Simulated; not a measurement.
**Is this structure of CdPtF6 stable?**

Atoms and cell were relaxed at zero pressure (8.0 % in volume from the start). The relaxed cell:

```
F Cd Pt
1.0
     5.32801    0.00000    0.00000
    -2.66400    4.61419    0.00000
    -2.66400    1.53806    4.88867
F Cd Pt
6 1 1
Direct
  0.22363 0.08212 0.76599
  0.91788 0.37551 0.76599
  0.62449 0.77637 0.76599
  0.77637 0.91788 0.23401
  0.08212 0.62449 0.23401
  0.37551 0.22363 0.23401
  0.50000 0.50000 0.50000
  0.00000 0.00000 0.00000
```

Space group R-3 (No. 148); conventional cell a = 5.328 Å, b = 5.328 Å, c = 14.666 Å, α = 90.00°, β = 90.00°, γ = 120.00°.

Method: PBE, PAW datasets, plane waves to 420 eV, 4×4×4 Γ-centred mesh, gaussian occupations of width 0.143 eV. Spin: none; no U, no spin-orbit coupling.

What is its formation energy?

-1.695 eV an atom at 0 K against the elements' lowest computed crystals and the free molecules of gases, with no empirical correction.

Does it lie on the convex hull?

Among the phases that we computed and relaxed alike, the lowest mixture with other formulas is 38 % CdF$_{2}$ + 62 % PtF$_{4}$ (shares of atoms). The cell lies 100 meV an atom below it, so this formula doesn't split. No lower structure of the same formula is in the table beyond the error of 20 meV, so it is stable at this level.

The start was: a database entry at a slightly scaled volume.

Caveats: differences under 20 meV an atom lie within the error of meshes and cutoff; the k mesh is coarse if the cell is a metal; the relaxation keeps the start's symmetry, so a distorted cell may lie lower; no spin-orbit coupling, which can move compounds of heavy elements by tens of meV.

Run time: the run behind this (8 atoms in its input) needed 1.9 min on 2 threads of Arm Neoverse N1, with a peak memory of 0.45 GiB. Command: `dft run input.yaml --threads 2 --pin off --max-ram 3584MiB --backend cpu --events-out ev --progress --plain --runs-dir out`. The host was shared with other jobs. The program was a development build.
